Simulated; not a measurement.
Gradients and hyperfine constants around a point defect in AlN with Fe replacing Al

Defect: Fe replacing Al, neutral cell, 48 atoms; a supercell of AlN (wurtzite type, P6_3mc) built from a COD entry (the entry's cell lengths or inner coordinates differ somewhat from later room-temperature determinations), with all atoms left at the host's positions.

```
CELL_PARAMETERS angstrom
9.33900 0.00000 0.00000
-3.11300 5.39187 0.00000
0.00000 0.00000 9.96200
ATOMIC_POSITIONS crystal
Fe 0.11111 0.33333 0.00000
Al 0.11111 0.33333 0.50000
Al 0.11111 0.83333 0.00000
Al 0.11111 0.83333 0.50000
Al 0.44444 0.33333 0.00000
Al 0.44444 0.33333 0.50000
Al 0.44444 0.83333 0.00000
Al 0.44444 0.83333 0.50000
Al 0.77778 0.33333 0.00000
Al 0.77778 0.33333 0.50000
Al 0.77778 0.83333 0.00000
Al 0.77778 0.83333 0.50000
Al 0.22222 0.16667 0.25000
Al 0.22222 0.16667 0.75000
Al 0.22222 0.66667 0.25000
Al 0.22222 0.66667 0.75000
Al 0.55556 0.16667 0.25000
Al 0.55556 0.16667 0.75000
Al 0.55556 0.66667 0.25000
Al 0.55556 0.66667 0.75000
Al 0.88889 0.16667 0.25000
Al 0.88889 0.16667 0.75000
Al 0.88889 0.66667 0.25000
Al 0.88889 0.66667 0.75000
N 0.11111 0.33333 0.19000
N 0.11111 0.33333 0.69000
N 0.11111 0.83333 0.19000
N 0.11111 0.83333 0.69000
N 0.44444 0.33333 0.19000
N 0.44444 0.33333 0.69000
N 0.44444 0.83333 0.19000
N 0.44444 0.83333 0.69000
N 0.77778 0.33333 0.19000
N 0.77778 0.33333 0.69000
N 0.77778 0.83333 0.19000
N 0.77778 0.83333 0.69000
N 0.22222 0.16667 0.44000
N 0.22222 0.16667 0.94000
N 0.22222 0.66667 0.44000
N 0.22222 0.66667 0.94000
N 0.55556 0.16667 0.44000
N 0.55556 0.16667 0.94000
N 0.55556 0.66667 0.44000
N 0.55556 0.66667 0.94000
N 0.88889 0.16667 0.44000
N 0.88889 0.16667 0.94000
N 0.88889 0.66667 0.44000
N 0.88889 0.66667 0.94000
```

Atoms are numbered from 1 in the order listed; like atoms form one site, named after its first atom.

The defect sits at fractional position (0.1111, 0.3333, 0.0000).

Computed with an electronic-structure code: DFT, PBE, plane waves and PAW, scalar-relativistic, collinear spin, 420 eV cutoff, Γ-centred 3×4×2 k-points, Fermi–Dirac smearing 0.01 eV. Start moments as typed (μB): 5 on each Fe, none on the rest. The program fits them to the shells of the files, so those used differ somewhat.

C_Q = eQV_zz/h, which is 24.18 MHz for Q = 1 b and V_zz = 10²¹ V/m²; η = (V_xx − V_yy)/V_zz.

Moments used: Q(14N) = 20.44 mb; Q(27Al) = 146.6 mb. A dash for C_Q marks nuclei without such a moment.

A_iso = (2μ₀/3) g_e μB g_N μN ρ_s(0)/(2S h), the Fermi-contact part, from the all-electron spin density at the nucleus; none is given for heavy atoms that carry spin.

The last gradient column comes from a run on the pure host: its own cell of 4 atoms at the same lattice, PBE, 12×12×7 k-points, atoms as given. Small differences can come from the two k-meshes. Its pressure is 4 GPa.

**Question.** List the sites by distance from the defect with their parameters.

**Answer.** The cell carries 5 unpaired electrons (S = 5/2).

```csv
site,atoms alike,distance (Å),V_zz (10²¹ V/m²),η,C_Q (MHz),V_zz (η) in the pure host,m (μB),A_iso (MHz)
Fe,1,0.00,0.59,0.06,–,Al 0.25 (0.00),3.34,-13.0 (57Fe)
N25,1,1.89,0.19,0.01,0.092,-0.050 (0.00),0.14,4.3 (14N)
N46,1,1.89,0.26,0.00,0.127,-0.050 (0.00),0.14,4.0 (14N)
N40,1,1.89,0.24,0.05,0.117,-0.050 (0.00),0.15,4.3 (14N)
N38,1,1.89,0.24,0.07,0.116,-0.050 (0.00),0.15,4.4 (14N)
Al14,3,3.07,0.43,0.17,1.54,0.25 (0.00),0.00,4.9 (27Al)
Al21,1,3.07,0.26,0.56,0.926,0.25 (0.00),0.00,3.6 (27Al)
Al13,2,3.07,0.26,0.54,0.938,0.25 (0.00),0.00,3.6 (27Al)
N26,1,3.09,-0.18,0.01,-0.090,-0.050 (0.00),0.01,0.2 (14N)
Al3,1,3.11,-0.27,0.07,-0.972,0.25 (0.00),0.01,10.6 (27Al)
Al4,1,5.87,0.27,0.04,0.944,0.25 (0.00),0.00,0.7 (27Al)
N41,1,6.47,-0.052,0.03,-0.026,-0.050 (0.00),0.00,0.0 (14N)
```

The nearest sites are listed, then the nearest (where missing) and the farthest of each element, and those where the tensor moves most or the moment is largest: 12 of 39 sites, with |V_zz| up to 0.26 on the others.

Against the pure host, among the host's own atoms, the gradient tensor moves most on Al3 at 3.11 Å, by 0.27 along its most changed direction (V_zz from 0.25 to -0.27, now along another axis); on N41, the farthest listed (6.47 Å), it moves by 0.00. On N46, N40, N38 and Al3 the largest value lies along another axis than in the host, so the two V_zz can't be compared directly. On N25 the defect's part outweighs the host's, and V_zz turns sign along the same axis.

The impurity has 4 N at 1.89 Å; also 1 N at 3.09 Å. Its isomer shift, from the density at the nucleus and a line fitted to measured compounds (rms miss 0.11 mm/s), is -0.06 mm/s against α-Fe, with ΔE_Q = 0.10 mm/s.

The defect repeats with the cell of 48 atoms, so it feels its images. Al3, Al4 and N41 lie about as near to a second image as to the first, so V_zz and η there (zeros too) aren't those beside a lone defect. The shape of the repeated cell lowers the symmetry of the defect's site from 3m to 1, so η and the spread among like neighbours partly reflect the cell. The program didn't check the stability of this electronic state in full, so a lower one may lie near. The neighbours have not yet relaxed around the defect (largest force 1.4 eV/Å), and relaxing can change the values around it severalfold. Semilocal functionals spread defect spins too far and underestimate core polarisation. Measured constants also hold orbital terms, which on transition-metal ions can be as large as the contact part and opposite in sign.

Run times: of two timed runs behind this (inputs of 4 to 48 atoms), the shorter took 9.8 s of wall time and the longer 1.8 min, on 1 to 4 threads of Arm Neoverse N1 or Arm Neoverse V2. Launch command of the longer: `dft run input.yaml --threads 4 --pin off --max-ram 8192MiB --backend cpu --events-out ev --progress --plain --runs-dir out`. The machines were shared, and the program was a development build.
